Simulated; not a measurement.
Single points with r2SCAN, PAW, spin-restricted, at the geometries given.

Task: Which of them gave these results: gap on the mesh 2.77 eV, pressure 0.9 GPa, largest force 0.00 eV/Å, largest positive Bader charge +1.52 e?
A.
NaCl (500 eV, 8×8×8 mesh on the cell that ran, as a rule the primitive one, fermi-dirac 0.1 eV)
Space group Fm-3m (No. 225). a = 5.728 Å, b = 5.728 Å, c = 5.728 Å, α = 90.00°, β = 90.00°, γ = 90.00°
```csv
atom,site,symmetry,x,y,z
Na,4a,m-3m,0.0000,0.0000,0.0000
Cl,4b,m-3m,0.5000,0.0000,0.0000
```
B.
CaS (500 eV, 8×8×8 mesh on the cell that ran, as a rule the primitive one, fermi-dirac 0.1 eV)
```
Ca S
1.0
     0.00000    2.83464    2.83464
     2.83464    0.00000    2.83464
     2.83464    2.83464    0.00000
Ca S
1 1
Direct
  0.00000 0.00000 0.00000
  0.50000 0.50000 0.50000
```
C.
InAu3 (500 eV, 6×7×7 mesh on the cell that ran, as a rule the primitive one, fermi-dirac 0.1 eV)
```cif
data_structure
_symmetry_space_group_name_H-M 'Pmmn:1'
_symmetry_Int_Tables_number 59
_cell_length_a 4.7256
_cell_length_b 5.8387
_cell_length_c 5.1457
_cell_angle_alpha 90.000
_cell_angle_beta 90.000
_cell_angle_gamma 90.000
_cell_volume 141.98
loop_
_atom_site_label
_atom_site_type_symbol
_atom_site_symmetry_multiplicity
_atom_site_Wyckoff_symbol
_atom_site_fract_x
_atom_site_fract_y
_atom_site_fract_z
_atom_site_occupancy
Au1 Au 2 b 0.50000 0.00000 0.33000 1
In1 In 2 a 0.00000 0.00000 0.67000 1
Au2 Au 4 e 0.00000 0.25000 0.16700 1
```

Result: B. The others gave NaCl: gap 5.71 eV, -1.5 GPa; InAu3: no gap, 5.0 GPa.

Origins: NaCl, a database entry at a rescaled volume; InAu3, a database entry at a rescaled volume; CaS, a known structure type with other elements, at an estimated volume.

Time and hardware: 3 timed runs behind this (inputs of 2 to 8 atoms) took 9.7 s to 3.9 min of wall time each, on one thread (processor not recorded). The program was a development build.
